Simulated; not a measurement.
**NbInS2: convergence and cost**

The task, for NbInS2: sweep the occupation rule and width.

Method: DFT PBE, scalar-relativistic, plane waves, PAW.

**1. The starting structure**

It takes space group P-6m2 (No. 187, hexagonal). Conventional cell: a = 3.339 Å, b = 3.339 Å, c = 8.746 Å, α = 90.00°, β = 90.00°, γ = 120.00°. Nb (site symmetry -6m2) has 6 S at 2.48 Å as nearest neighbours. In (site symmetry -6m2) has 2 S at 2.81 Å as nearest neighbours. Around S (site symmetry 3m) lie 3 Nb at 2.48 Å and 1 In at 2.81 Å.

As a file:

```
CELL_PARAMETERS angstrom
3.33886 0.00000 0.00000
-1.66943 2.89154 0.00000
0.00000 0.00000 8.74561
ATOMIC_POSITIONS crystal
Nb 0.66667 0.33333 0.50000
In 0.33333 0.66667 0.00000
S 0.33333 0.66667 0.67895
S 0.33333 0.66667 0.32105
```

Source of the structure: the Materials Project (structure only). It is taken as it stands there.

**2. The base run, which the others are set against**

input.yaml reads:

```yaml
crystal:
  lattice:
    - [3.3388606147, 0.0, 0.0]
    - [-1.6694303073, 2.891538112, 0.0]
    - [0.0, 0.0, 8.74560753]
  atoms:
    - { symbol: Nb, position: [0.66666667, 0.33333333, 0.5] }
    - { symbol: In, position: [0.33333333, 0.66666667, 0.0] }
    - { symbol: S, position: [0.33333333, 0.66666667, 0.67894648] }
    - { symbol: S, position: [0.33333333, 0.66666667, 0.32105352] }
basis:
  ecutwfc: 420
kpoints:
  mp_grid: { grid: [15, 15, 6] }
hamiltonian:
  xc: pbe
scf:
  occupations: { method: gaussian, width: 0.1 }
output:
  forces: true
  stress: true
  eigenvalues: true
  populations: true
```

Its results, from an earlier run: -2989.4729 eV/atom at zero smearing, pressure 0.10 GPa, largest force 0.158 eV/Å, no gap on the mesh, in 8 SCF cycles and 5.3 s.

**3. Occupation rule and width: Gaussian 0.01 eV**

input.yaml reads:

```yaml
crystal:
  lattice:
    - [3.3388606147, 0.0, 0.0]
    - [-1.6694303073, 2.891538112, 0.0]
    - [0.0, 0.0, 8.74560753]
  atoms:
    - { symbol: Nb, position: [0.6666666667, 0.3333333333, 0.5] }
    - { symbol: In, position: [0.3333333333, 0.6666666667, 0.0] }
    - { symbol: S, position: [0.3333333333, 0.6666666667, 0.67894648] }
    - { symbol: S, position: [0.3333333333, 0.6666666667, 0.32105352] }
basis:
  ecutwfc: 420
kpoints:
  mp_grid: { grid: [15, 15, 6] }
hamiltonian:
  xc: pbe
scf:
  occupations: { method: gaussian, width: 0.01 }
output:
  forces: true
  stress: true
  eigenvalues: true
```

The program printed (excerpt; [...] marks lines left out):

```text
Warning: RAYON_NUM_THREADS=2 ignored (pool sized by the plan → 2); use --threads N
[...]
Pseudopotentials: kind: paw
Pseudopotential: Nb, paw, valence charge 13, recommended cutoff 420 eV (normal), Nb.paw
Pseudopotential: In, paw, valence charge 13, recommended cutoff 420 eV (normal), In.paw
Pseudopotential: S, paw, valence charge 6, recommended cutoff 420 eV (normal), S.paw
Functional definition: PBE
[...]
Crystal: 4 atoms, lattice volume = 84.434 Å³
Basis set: ecut = 420 eV, 1685 PW (Γ), exchange–correlation on 48×48×120 points (8 copies of the dense FFT grid, shifted against one another)
Bands: 23, of which v1, the nominal top of the filled ones, is band 19 counted from 1 (18 counted from 0)
Symmetry: 12 space group operations
Space group: P-6m2 (ITA 187), of the structure as read, at distance tolerance 4.4e-5 Å
k-points: 108 of 1350 (time reversal used)
[...]
SCF iter   1: F=—  HF=-11957.890575 eV  |F-HF|=—  |Δ(HF+E_count)|=         —  Δρ=4.26e-3  dr2=4.15e-2  ethr=1.77e-3  ⟨swp⟩=6.3  Hψ=12448  notcnv=0
[...]
SCF iter   7: F=-11957.891241 eV  HF=-11957.891241 eV  |F-HF|=2.88e-9  |Δ(HF+E_count)|=   9.82e-8  Δρ=3.67e-6  dr2=1.65e-8  ethr=2.63e-10  ⟨swp⟩=4.4  Hψ=8788  notcnv=0
[...]
SCF converged after 7 iterations
Free energy (F): -11957.891241 eV
[...]
E sigma→0 (E₀):  -11957.891203 eV
Entropy (-TS):   -0.000076 eV (-0.019 meV/atom)
Fermi energy:    9.907912 eV
[...]
--- Forces (eV/Å), atoms counted from 1 ---
  atom   1  Nb    -0.00000000     0.00000000     0.00000000
  atom   2  In    -0.00000000     0.00000000     0.00000000
  atom   3  S     -0.00000000     0.00000000    -0.15825339
  atom   4  S     -0.00000000     0.00000000     0.15825339
[...]
--- Stress (GPa, compression-positive) ---
       -0.270845       0.000000      -0.000000
        0.000000      -0.270845      -0.000000
       -0.000000      -0.000000       0.871885
  P = ⅓ Tr σ = 0.1101 GPa (1.101 kbar)
--- Band table (eV; the first three rows and the last of 108) ---
  k-point 0: bands = ["-45.1352", "-21.2711", "-21.0752", "-21.0752", "-4.8467", "-4.6027", "-4.6027", "-4.4221", "-4.4221", "-4.1409", "-3.1540", "2.0441", "5.2737", "6.3698", "7.1981", "7.1981", "8.1538", "8.1538", "10.6887", "12.4223", "12.4223", "12.4719", "12.4719"]
[...]
```

Run time: 4.5 s. Hardware: 2 threads of an x86-64 CPU, shared host; peak memory 0.51 GiB.

Read-out: -2989.4728 eV/atom at zero smearing, pressure 0.11 GPa, largest force 0.158 eV/Å and no gap on the mesh.

**4. Occupation rule and width set to Gaussian 0.05 eV**

input.yaml: that of step 3 with these lines changed.

```diff
@@ -17,3 +17,3 @@
 scf:
-  occupations: { method: gaussian, width: 0.01 }
+  occupations: { method: gaussian, width: 0.05 }
 output:
```

The program printed (excerpt; [...] marks lines left out):

```text
Warning: RAYON_NUM_THREADS=2 ignored (pool sized by the plan → 2); use --threads N
[...]
Pseudopotentials: kind: paw
Pseudopotential: Nb, paw, valence charge 13, recommended cutoff 420 eV (normal), Nb.paw
Pseudopotential: In, paw, valence charge 13, recommended cutoff 420 eV (normal), In.paw
Pseudopotential: S, paw, valence charge 6, recommended cutoff 420 eV (normal), S.paw
Functional definition: PBE
[...]
Crystal: 4 atoms, lattice volume = 84.434 Å³
Basis set: ecut = 420 eV, 1685 PW (Γ), exchange–correlation on 48×48×120 points (8 copies of the dense FFT grid, shifted against one another)
Bands: 23, of which v1, the nominal top of the filled ones, is band 19 counted from 1 (18 counted from 0)
Symmetry: 12 space group operations
Space group: P-6m2 (ITA 187), of the structure as read, at distance tolerance 4.4e-5 Å
k-points: 108 of 1350 (time reversal used)
[...]
SCF iter   1: F=—  HF=-11957.892130 eV  |F-HF|=—  |Δ(HF+E_count)|=         —  Δρ=4.35e-3  dr2=4.67e-2  ethr=1.77e-3  ⟨swp⟩=6.0  Hψ=12189  notcnv=0
[...]
SCF iter   8: F=-11957.892297 eV  HF=-11957.892297 eV  |F-HF|=1.87e-9  |Δ(HF+E_count)|=   8.46e-9  Δρ=1.98e-6  dr2=3.64e-9  ethr=2.63e-10  ⟨swp⟩=4.3  Hψ=8775  notcnv=0
[...]
SCF converged after 8 iterations
Free energy (F): -11957.892297 eV
[...]
E sigma→0 (E₀):  -11957.891143 eV
Entropy (-TS):   -0.002308 eV (-0.577 meV/atom)
Fermi energy:    9.908241 eV
[...]
--- Forces (eV/Å), atoms counted from 1 ---
  atom   1  Nb    -0.00000000     0.00000000     0.00000000
  atom   2  In    -0.00000000     0.00000000     0.00000000
  atom   3  S     -0.00000000     0.00000000    -0.15475060
  atom   4  S     -0.00000000     0.00000000     0.15475060
[...]
--- Stress (GPa, compression-positive) ---
       -0.244479       0.000000      -0.000000
        0.000000      -0.244479      -0.000000
       -0.000000      -0.000000       0.784483
  P = ⅓ Tr σ = 0.0985 GPa (0.985 kbar)
--- Band table (eV; the first three rows and the last of 108) ---
[... band rows left out ...]
[...]
```

Run time: 4.7 s. Hardware: 2 threads of an x86-64 CPU, shared host; peak memory 0.5 GiB.

Result: -2989.4728 eV/atom at zero smearing, pressure 0.10 GPa, largest force 0.155 eV/Å and no gap on the mesh.

**5. Occupation rule and width: Gaussian 0.2 eV**

input.yaml: that of step 4 with these lines changed.

```diff
@@ -17,3 +17,3 @@
 scf:
-  occupations: { method: gaussian, width: 0.05 }
+  occupations: { method: gaussian, width: 0.2 }
 output:
```

The program printed (excerpt; [...] marks lines left out):

```text
[...]
SCF converged after 7 iterations
Free energy (F): -11957.907438 eV
[...]
E sigma→0 (E₀):  -11957.892033 eV
Entropy (-TS):   -0.030810 eV (-7.703 meV/atom)
Fermi energy:    9.918453 eV
[...]
--- Forces (eV/Å), atoms counted from 1 ---
  atom   1  Nb    -0.00000000     0.00000000     0.00000000
  atom   2  In    -0.00000000     0.00000000     0.00000000
  atom   3  S     -0.00000000     0.00000000    -0.17180711
  atom   4  S     -0.00000000     0.00000000     0.17180711
[...]
--- Stress (GPa, compression-positive) ---
       -0.150343       0.000000      -0.000000
        0.000000      -0.150343      -0.000000
       -0.000000      -0.000000       0.755783
  P = ⅓ Tr σ = 0.1517 GPa (1.517 kbar)
--- Band table (eV; the first three rows and the last of 108) ---
  k-point 0: bands = ["-45.1304", "-21.2690", "-21.0695", "-21.0695", "-4.8480", "-4.6031", "-4.6031", "-4.4236", "-4.4236", "-4.1407", "-3.1538", "2.0436", "5.2742", "6.3688", "7.2007", "7.2007", "8.1553", "8.1553", "10.6896", "12.4242", "12.4242", "12.4743", "12.4743"]
[...]
```

Run time: 5.9 s. Hardware: 2 threads of an x86-64 CPU, shared host; peak memory 0.5 GiB.

Read-out: -2989.4730 eV/atom at zero smearing, pressure 0.15 GPa, largest force 0.172 eV/Å and no gap on the mesh.

**6. Occupation rule and width: Fermi–Dirac 0.01 eV**

input.yaml: that of step 5 with these lines changed.

```diff
@@ -17,3 +17,3 @@
 scf:
-  occupations: { method: gaussian, width: 0.2 }
+  occupations: { method: fermi_dirac, width: 0.01 }
 output:
```

The program printed (excerpt; [...] marks lines left out):

```text
Warning: RAYON_NUM_THREADS=2 ignored (pool sized by the plan → 2); use --threads N
[...]
Pseudopotentials: kind: paw
Pseudopotential: Nb, paw, valence charge 13, recommended cutoff 420 eV (normal), Nb.paw
Pseudopotential: In, paw, valence charge 13, recommended cutoff 420 eV (normal), In.paw
Pseudopotential: S, paw, valence charge 6, recommended cutoff 420 eV (normal), S.paw
Functional definition: PBE
[...]
Crystal: 4 atoms, lattice volume = 84.434 Å³
Basis set: ecut = 420 eV, 1685 PW (Γ), exchange–correlation on 48×48×120 points (8 copies of the dense FFT grid, shifted against one another)
Bands: 23, of which v1, the nominal top of the filled ones, is band 19 counted from 1 (18 counted from 0)
Symmetry: 12 space group operations
Space group: P-6m2 (ITA 187), of the structure as read, at distance tolerance 4.4e-5 Å
k-points: 108 of 1350 (time reversal used)
[...]
SCF iter   1: F=—  HF=-11957.890987 eV  |F-HF|=—  |Δ(HF+E_count)|=         —  Δρ=4.30e-3  dr2=4.39e-2  ethr=1.77e-3  ⟨swp⟩=6.3  Hψ=12448  notcnv=0
[...]
SCF iter   7: F=-11957.891468 eV  HF=-11957.891468 eV  |F-HF|=5.68e-8  |Δ(HF+E_count)|=   2.75e-7  Δρ=7.30e-6  dr2=9.79e-8  ethr=2.63e-10  ⟨swp⟩=3.3  Hψ=10318  notcnv=0
[...]
SCF converged after 7 iterations
Free energy (F): -11957.891468 eV
[...]
E sigma→0 (E₀):  -11957.891186 eV
Entropy (-TS):   -0.000564 eV (-0.141 meV/atom)
Fermi energy:    9.905420 eV
[...]
--- Forces (eV/Å), atoms counted from 1 ---
  atom   1  Nb    -0.00000000     0.00000000     0.00000000
  atom   2  In    -0.00000000     0.00000000     0.00000000
  atom   3  S     -0.00000000     0.00000000    -0.15713451
  atom   4  S     -0.00000000     0.00000000     0.15713451
[...]
--- Stress (GPa, compression-positive) ---
       -0.257338       0.000000      -0.000000
        0.000000      -0.257338      -0.000000
       -0.000000      -0.000000       0.835688
  P = ⅓ Tr σ = 0.1070 GPa (1.070 kbar)
--- Band table (eV; the first three rows and the last of 108) ---
[... band rows left out ...]
[...]
```

It took 4.7 s on 2 threads of an x86-64 CPU, shared host; peak memory 0.5 GiB.

This run gives -2989.4728 eV/atom at zero smearing, pressure 0.11 GPa, largest force 0.157 eV/Å and no gap on the mesh.

**7. Occupation rule and width: Fermi–Dirac 0.02 eV**

input.yaml: that of step 6 with these lines changed.

```diff
@@ -17,3 +17,3 @@
 scf:
-  occupations: { method: fermi_dirac, width: 0.01 }
+  occupations: { method: fermi_dirac, width: 0.02 }
 output:
```

The program printed (excerpt; [...] marks lines left out):

```text
Warning: RAYON_NUM_THREADS=2 ignored (pool sized by the plan → 2); use --threads N
[...]
Pseudopotentials: kind: paw
Pseudopotential: Nb, paw, valence charge 13, recommended cutoff 420 eV (normal), Nb.paw
Pseudopotential: In, paw, valence charge 13, recommended cutoff 420 eV (normal), In.paw
Pseudopotential: S, paw, valence charge 6, recommended cutoff 420 eV (normal), S.paw
Functional definition: PBE
[...]
Crystal: 4 atoms, lattice volume = 84.434 Å³
Basis set: ecut = 420 eV, 1685 PW (Γ), exchange–correlation on 48×48×120 points (8 copies of the dense FFT grid, shifted against one another)
Bands: 23, of which v1, the nominal top of the filled ones, is band 19 counted from 1 (18 counted from 0)
Symmetry: 12 space group operations
Space group: P-6m2 (ITA 187), of the structure as read, at distance tolerance 4.4e-5 Å
k-points: 108 of 1350 (time reversal used)
[...]
SCF iter   1: F=—  HF=-11957.892166 eV  |F-HF|=—  |Δ(HF+E_count)|=         —  Δρ=4.34e-3  dr2=4.65e-2  ethr=1.77e-3  ⟨swp⟩=6.2  Hψ=12421  notcnv=0
[...]
SCF iter   8: F=-11957.892355 eV  HF=-11957.892355 eV  |F-HF|=1.87e-9  |Δ(HF+E_count)|=   8.18e-9  Δρ=1.97e-6  dr2=3.61e-9  ethr=2.63e-10  ⟨swp⟩=4.1  Hψ=8651  notcnv=0
[...]
SCF converged after 8 iterations
Free energy (F): -11957.892355 eV
[...]
E sigma→0 (E₀):  -11957.891170 eV
Entropy (-TS):   -0.002371 eV (-0.593 meV/atom)
Fermi energy:    9.907995 eV
[...]
--- Forces (eV/Å), atoms counted from 1 ---
  atom   1  Nb    -0.00000000     0.00000000     0.00000000
  atom   2  In    -0.00000000     0.00000000     0.00000000
  atom   3  S     -0.00000000     0.00000000    -0.15523642
  atom   4  S     -0.00000000     0.00000000     0.15523642
[...]
--- Stress (GPa, compression-positive) ---
       -0.244362       0.000000      -0.000000
        0.000000      -0.244362      -0.000000
       -0.000000      -0.000000       0.787802
  P = ⅓ Tr σ = 0.0997 GPa (0.997 kbar)
--- Band table (eV; the first three rows and the last of 108) ---
[... band rows left out ...]
[...]
```

Run time: 4.7 s. Hardware: 2 threads of an x86-64 CPU, shared host; peak memory 0.51 GiB.

This run gives -2989.4728 eV/atom at zero smearing, pressure 0.10 GPa, largest force 0.155 eV/Å and no gap on the mesh.

**8. Occupation rule and width set to Methfessel–Paxton 0.01 eV**

input.yaml: that of step 7 with these lines changed.

```diff
@@ -17,3 +17,3 @@
 scf:
-  occupations: { method: fermi_dirac, width: 0.02 }
+  occupations: { method: methfessel_paxton, width: 0.01 }
 output:
```

The program printed (excerpt; [...] marks lines left out):

```text
Warning: RAYON_NUM_THREADS=2 ignored (pool sized by the plan → 2); use --threads N
[...]
Pseudopotentials: kind: paw
Pseudopotential: Nb, paw, valence charge 13, recommended cutoff 420 eV (normal), Nb.paw
Pseudopotential: In, paw, valence charge 13, recommended cutoff 420 eV (normal), In.paw
Pseudopotential: S, paw, valence charge 6, recommended cutoff 420 eV (normal), S.paw
Functional definition: PBE
[...]
Crystal: 4 atoms, lattice volume = 84.434 Å³
Basis set: ecut = 420 eV, 1685 PW (Γ), exchange–correlation on 48×48×120 points (8 copies of the dense FFT grid, shifted against one another)
Bands: 23, of which v1, the nominal top of the filled ones, is band 19 counted from 1 (18 counted from 0)
Symmetry: 12 space group operations
Space group: P-6m2 (ITA 187), of the structure as read, at distance tolerance 4.4e-5 Å
k-points: 108 of 1350 (time reversal used)
[...]
SCF converged after 7 iterations
Stability not checked: this state was not tested for a lower state beside it, because cold or Methfessel-Paxton smearing, or corrected tetrahedra, fill the levels in a way that the test cannot read (fill_not_monotonic; see scf.lower_state_search)
Free energy (F): -11957.891200 eV
[...]
E sigma→0 (E₀):  -11957.891201 eV
Entropy (-TS):   0.000005 eV (0.001 meV/atom)
Fermi energy:    9.909542 eV
[...]
--- Forces (eV/Å), atoms counted from 1 ---
  atom   1  Nb    -0.00000000     0.00000000     0.00000000
  atom   2  In    -0.00000000     0.00000000     0.00000000
  atom   3  S     -0.00000000     0.00000000    -0.16126412
  atom   4  S     -0.00000000     0.00000000     0.16126412
[...]
--- Stress (GPa, compression-positive) ---
       -0.266621       0.000000      -0.000000
        0.000000      -0.266621      -0.000000
       -0.000000      -0.000000       0.881129
  P = ⅓ Tr σ = 0.1160 GPa (1.160 kbar)
--- Band table (eV; the first three rows and the last of 108) ---
[... band rows left out ...]
[...]
```

Wall time 4.4 s (2 threads of an x86-64 CPU, shared host); peak memory 0.5 GiB.

Read-out: -2989.4728 eV/atom at zero smearing, pressure 0.12 GPa, largest force 0.161 eV/Å and no gap on the mesh.

**9. Occupation rule and width: Methfessel–Paxton 0.05 eV**

input.yaml: that of step 8 with these lines changed.

```diff
@@ -17,3 +17,3 @@
 scf:
-  occupations: { method: methfessel_paxton, width: 0.01 }
+  occupations: { method: methfessel_paxton, width: 0.05 }
 output:
```

The program printed (excerpt; [...] marks lines left out):

```text
[...]
SCF converged after 8 iterations
Stability not checked: this state was not tested for a lower state beside it, because cold or Methfessel-Paxton smearing, or corrected tetrahedra, fill the levels in a way that the test cannot read (fill_not_monotonic; see scf.lower_state_search)
Free energy (F): -11957.891128 eV
[...]
E sigma→0 (E₀):  -11957.891119 eV
Entropy (-TS):   -0.000036 eV (-0.009 meV/atom)
Fermi energy:    9.904106 eV
[...]
--- Forces (eV/Å), atoms counted from 1 ---
  atom   1  Nb    -0.00000000     0.00000000     0.00000000
  atom   2  In    -0.00000000    -0.00000000     0.00000000
  atom   3  S     -0.00000000     0.00000000    -0.15620048
  atom   4  S     -0.00000000     0.00000000     0.15620048
[...]
--- Stress (GPa, compression-positive) ---
       -0.256049       0.000000      -0.000000
        0.000000      -0.256049      -0.000000
       -0.000000      -0.000000       0.827965
  P = ⅓ Tr σ = 0.1053 GPa (1.053 kbar)
--- Band table (eV; the first three rows and the last of 108) ---
  k-point 0: bands = ["-45.1335", "-21.2696", "-21.0735", "-21.0735", "-4.8478", "-4.6042", "-4.6042", "-4.4237", "-4.4237", "-4.1410", "-3.1536", "2.0434", "5.2737", "6.3696", "7.1989", "7.1989", "8.1546", "8.1546", "10.6894", "12.4232", "12.4232", "12.4728", "12.4728"]
[...]
```

Run time: 4.9 s. Hardware: 2 threads of an x86-64 CPU, shared host; peak memory 0.51 GiB.

Read-out: -2989.4728 eV/atom at zero smearing, pressure 0.11 GPa, largest force 0.156 eV/Å and no gap on the mesh.

**10. Occupation rule and width: Methfessel–Paxton 0.2 eV**

input.yaml: that of step 9 with these lines changed.

```diff
@@ -17,3 +17,3 @@
 scf:
-  occupations: { method: methfessel_paxton, width: 0.05 }
+  occupations: { method: methfessel_paxton, width: 0.2 }
 output:
```

The program printed (excerpt; [...] marks lines left out):

```text
[...]
SCF converged after 8 iterations
Stability not checked: this state was not tested for a lower state beside it, because cold or Methfessel-Paxton smearing, or corrected tetrahedra, fill the levels in a way that the test cannot read (fill_not_monotonic; see scf.lower_state_search)
Free energy (F): -11957.891947 eV
[...]
E sigma→0 (E₀):  -11957.891653 eV
Entropy (-TS):   -0.001176 eV (-0.294 meV/atom)
Fermi energy:    9.912448 eV
[...]
--- Forces (eV/Å), atoms counted from 1 ---
  atom   1  Nb    -0.00000000     0.00000000     0.00000000
  atom   2  In    -0.00000000     0.00000000     0.00000000
  atom   3  S     -0.00000000     0.00000000    -0.16030720
  atom   4  S     -0.00000000     0.00000000     0.16030720
[...]
--- Stress (GPa, compression-positive) ---
       -0.201220       0.000000      -0.000000
        0.000000      -0.201220      -0.000000
       -0.000000      -0.000000       0.661425
  P = ⅓ Tr σ = 0.0863 GPa (0.863 kbar)
--- Band table (eV; the first three rows and the last of 108) ---
  k-point 0: bands = ["-45.1248", "-21.2627", "-21.0642", "-21.0642", "-4.8540", "-4.6138", "-4.6138", "-4.4330", "-4.4330", "-4.1404", "-3.1506", "2.0393", "5.2746", "6.3696", "7.2050", "7.2050", "8.1595", "8.1595", "10.6936", "12.4288", "12.4288", "12.4782", "12.4782"]
[...]
```

It took 5.7 s on 2 threads of an x86-64 CPU, shared host; peak memory 0.52 GiB.

Result: -2989.4729 eV/atom at zero smearing, pressure 0.09 GPa, largest force 0.160 eV/Å and no gap on the mesh.

**11. Occupation rule and width set to Methfessel–Paxton 0.3 eV**

input.yaml: that of step 10 with these lines changed.

```diff
@@ -17,3 +17,3 @@
 scf:
-  occupations: { method: methfessel_paxton, width: 0.2 }
+  occupations: { method: methfessel_paxton, width: 0.3 }
 output:
```

The program printed (excerpt; [...] marks lines left out):

```text
[...]
SCF converged after 8 iterations
Stability not checked: this state was not tested for a lower state beside it, because cold or Methfessel-Paxton smearing, or corrected tetrahedra, fill the levels in a way that the test cannot read (fill_not_monotonic; see scf.lower_state_search)
Free energy (F): -11957.892326 eV
[...]
E sigma→0 (E₀):  -11957.892314 eV
Entropy (-TS):   -0.000048 eV (-0.012 meV/atom)
Fermi energy:    9.910538 eV
[...]
--- Forces (eV/Å), atoms counted from 1 ---
  atom   1  Nb    -0.00000000     0.00000000     0.00000000
  atom   2  In    -0.00000000     0.00000000     0.00000000
  atom   3  S     -0.00000000     0.00000000    -0.16827832
  atom   4  S     -0.00000000     0.00000000     0.16827832
[...]
--- Stress (GPa, compression-positive) ---
       -0.182367       0.000000      -0.000000
        0.000000      -0.182367      -0.000000
       -0.000000      -0.000000       0.611827
  P = ⅓ Tr σ = 0.0824 GPa (0.824 kbar)
--- Band table (eV; the first three rows and the last of 108) ---
  k-point 0: bands = ["-45.1241", "-21.2627", "-21.0632", "-21.0632", "-4.8543", "-4.6139", "-4.6139", "-4.4333", "-4.4333", "-4.1403", "-3.1508", "2.0391", "5.2747", "6.3691", "7.2057", "7.2057", "8.1597", "8.1597", "10.6935", "12.4291", "12.4291", "12.4786", "12.4786"]
[...]
```

Run time: 6.2 s. Hardware: 2 threads of an x86-64 CPU, shared host; peak memory 0.52 GiB.

This run gives -2989.4731 eV/atom at zero smearing, pressure 0.08 GPa, largest force 0.168 eV/Å and no gap on the mesh.

[end of part 1 of 2]
